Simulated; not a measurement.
**BP: ab initio molecular dynamics**

These are results of DFT PBEsol, scalar-relativistic, plane waves, PAW, not measurements. The runs took a 420 eV cutoff, a shifted (0.5, 0.5, 0.5 steps) 4×4×4 mesh and Fermi–Dirac smearing (0.16 eV). The mesh is coarse. No spin polarisation.

16 atoms, starting at 1.06 times the perfect crystal's volume (space group P6_3mc, not the usual structure, the cell as given, not relaxed at this level); Langevin thermostat at 1800 K (friction 0.05 fs⁻¹), fixed cell; 26 steps of 1.5 fs. The run is short and not equilibrated.

First frame:

```
B P
1.0
    -1.62542    2.81532   -5.39383
    -1.62542    2.81532    5.39383
     6.50170    0.00000    0.00000
B P
8 8
Direct
  0.91646 0.41687 0.33333
  0.41646 0.91687 0.33333
  0.91646 0.41687 0.83333
  0.41646 0.91687 0.83333
  0.33313 0.33354 0.16667
  0.83313 0.83354 0.16667
  0.33313 0.33354 0.66667
  0.83313 0.83354 0.66667
  0.72937 0.60396 0.33333
  0.22937 0.10396 0.33333
  0.72937 0.60396 0.83333
  0.22937 0.10396 0.83333
  0.14604 0.52063 0.16667
  0.64604 0.02063 0.16667
  0.14604 0.52063 0.66667
  0.64604 0.02063 0.66667
```

```yaml
Mean_temperature_over_the_second_half: 1703 K
Mean_pressure_over_the_second_half_kinetic_part_included: -5.6 GPa
Mean_potential_energy_above_the_perfect_crystal_as_given_at_volume_ratio_1;_besides_heat_the_difference_comes_from_the_volume_6_%_larger_and_the_crystal's_own_pressure_of_-1.4_GPa;_its_own_run_had_another_smearing_without_effect_beside_its_gap: 190 meV/atom
Mean-square_drift_of_B_from_first_to_last_step_mean_shift_of_all_atoms_removed: 0.05 Å²
Mean-square_drift_of_P_from_first_to_last_step_mean_shift_of_all_atoms_removed: 0.04 Å²
```

Pair distribution functions g(r), second half of the run, up to half the cell's height:

```
r (Å) B-P
 1.65  0.0
 1.75  0.1
 1.85  3.3
 1.95  7.4
 2.05  5.5
 2.15  2.3
 2.25  0.9
 2.35  0.1
```

Along the run (potential energy from its first value; pressure with the kinetic part):

```tsv
t (fs)	T (K)	ΔE_pot (meV/atom)	P (GPa)
0.0	1688	0.0	-8.1
1.5	1614	6.3	-8.1
3.0	1732	24.3	-7.5
4.5	1529	51.3	-7.1
6.0	1568	79.9	-6.3
7.5	1369	105.8	-5.9
9.0	1176	128.1	-5.7
10.5	939	144.8	-5.6
12.0	843	156.9	-5.5
13.5	928	162.1	-5.4
15.0	1145	161.4	-5.3
16.5	1296	156.9	-5.3
18.0	1662	150.5	-5.2
19.5	1470	148.2	-5.5
21.0	1568	149.5	-5.5
22.5	1472	150.9	-5.7
24.0	1597	151.7	-5.6
25.5	1822	152.6	-5.4
27.0	2077	152.7	-5.1
28.5	2114	153.0	-5.1
30.0	1837	154.1	-5.5
31.5	1881	157.5	-5.5
33.0	1810	163.6	-5.6
34.5	1853	173.3	-5.6
36.0	1655	185.4	-5.8
37.5	1485	198.5	-5.9
39.0	1206	212.7	-6.1
```

Wall-clock times with 16 atoms in the input: PBEsol single point, 3.9 s; PBEsol dynamics run, 93 s. They ran on 4 threads (processor not recorded). Launch command: `dft run input.yaml --threads 4 --pin off --max-ram 5120MiB --backend cpu --events-out ev --progress --plain --runs-dir out`. The times give a sense of scale, and aren't a controlled comparison. The program was a development build.
